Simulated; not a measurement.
**How much do the gradients of V2O5 depend on the method?**

Cell: a computed structure from the Materials Project (it need not be an observed phase), taken as it stands.

```cif
data_structure
_symmetry_space_group_name_H-M 'P 1'
_symmetry_Int_Tables_number 1
_cell_length_a 9.9843
_cell_length_b 3.5724
_cell_length_c 9.9715
_cell_angle_alpha 90.000
_cell_angle_beta 90.000
_cell_angle_gamma 90.000
_cell_volume 355.67
loop_
_atom_site_label
_atom_site_type_symbol
_atom_site_fract_x
_atom_site_fract_y
_atom_site_fract_z
_atom_site_occupancy
V1 V 0.12520 0.75000 0.01538 1
V2 V 0.37480 0.25000 0.51538 1
V3 V 0.62520 0.75000 0.48462 1
V4 V 0.87480 0.25000 0.98462 1
V5 V 0.07043 0.25000 0.60480 1
V6 V 0.42957 0.75000 0.10480 1
V7 V 0.57043 0.25000 0.89520 1
V8 V 0.92957 0.75000 0.39520 1
O9 O 0.00388 0.75000 0.25344 1
O10 O 0.06337 0.75000 0.54329 1
O11 O 0.07092 0.25000 0.03547 1
O12 O 0.20979 0.75000 0.88012 1
O13 O 0.24414 0.25000 0.63977 1
O14 O 0.25586 0.75000 0.13977 1
O15 O 0.29021 0.25000 0.38012 1
O16 O 0.42908 0.75000 0.53547 1
O17 O 0.43663 0.25000 0.04329 1
O18 O 0.49612 0.25000 0.75344 1
O19 O 0.50388 0.75000 0.24656 1
O20 O 0.56337 0.75000 0.95671 1
O21 O 0.57092 0.25000 0.46453 1
O22 O 0.70979 0.75000 0.61988 1
O23 O 0.74414 0.25000 0.86023 1
O24 O 0.75586 0.75000 0.36023 1
O25 O 0.79021 0.25000 0.11988 1
O26 O 0.92908 0.75000 0.96453 1
O27 O 0.93663 0.25000 0.45671 1
O28 O 0.99612 0.25000 0.74656 1
```

Atoms are numbered from 1 in the order listed; like atoms form one site, named after its first atom.

First run. All values are calculated (DFT, PBE, plane waves and PAW, scalar-relativistic, 420 eV cutoff, Γ-centred 3×6×3 k-points, Fermi–Dirac smearing 0.02 eV), not measured.

```json
{"site": "V1", "atom": "1", "V_zz (10²¹ V/m²)": "1.06", "η": "0.15"}
{"site": "V5", "atom": "5", "V_zz (10²¹ V/m²)": "-1.53", "η": "0.73"}
{"site": "O9", "atom": "9", "V_zz (10²¹ V/m²)": "1.47", "η": "0.72"}
{"site": "O10", "atom": "10", "V_zz (10²¹ V/m²)": "-4.73", "η": "0.72"}
{"site": "O11", "atom": "11", "V_zz (10²¹ V/m²)": "-5.23", "η": "0.61"}
{"site": "O12", "atom": "12", "V_zz (10²¹ V/m²)": "-2.24", "η": "0.17"}
{"site": "O13", "atom": "13", "V_zz (10²¹ V/m²)": "-4.48", "η": "0.12"}
```

Second run. The same atoms and settings, except that the functional is r2SCAN and the cutoff is 500 eV.

(1) Given the first result, estimate the second.

Answers

(1) 

| site | atom | V_zz | η | change of V_zz |
| --- | --- | --- | --- | --- |
| V1 | 1 | 1.07 | 0.32 | +0.01 |
| V5 | 5 | -1.40 | 0.57 | +0.13 |
| O9 | 9 | -1.51 | 0.73 | – |
| O10 | 10 | -4.83 | 0.75 | -0.10 |
| O11 | 11 | -5.39 | 0.65 | -0.16 |
| O12 | 12 | -1.77 | 0.24 | +0.47 |
| O13 | 13 | -4.51 | 0.03 | -0.03 |

The largest change of V_zz along a kept axis is on O12, from -2.24 to -1.77. In per cent, |V_zz| changes by -8 to +1 on V, -21 to +3 on O (all sites that start above 0.5, bar those whose gradient vanishes or changes sign or whose main axis turns by over 40°). Where |V_zz| stays above 0.1 and the axes keep their order, η moves most on V5, from 0.73 to 0.57. On V1 V_xx and V_yy change places (or their axes turn by over 50°), so the two values of η hide a larger change. On O9 the largest principal value lies along another axis in the second run, so the two V_zz can't be compared directly.

For the first run: The largest force is 0.6 eV/Å, so the atoms aren't at the calculated equilibrium and relaxing them would move these values.
For the second run: At this cell the principal stresses reach 5 GPa in size with r2SCAN, which can matter for small gradients. The largest force is 1.1 eV/Å, so the atoms aren't at the calculated equilibrium and relaxing them would move these values.

Time and hardware: of two timed runs behind this (inputs of 28 atoms), the shorter took 90 s of wall time and the longer 3.3 min, on one thread of Arm Neoverse V2. Launch command: `dft run input.yaml --threads 1 --pin off --max-ram 3072MiB --backend cpu --events-out ev --progress --plain --runs-dir out`. The hosts were shared, so the times are rough. The program was a development build.
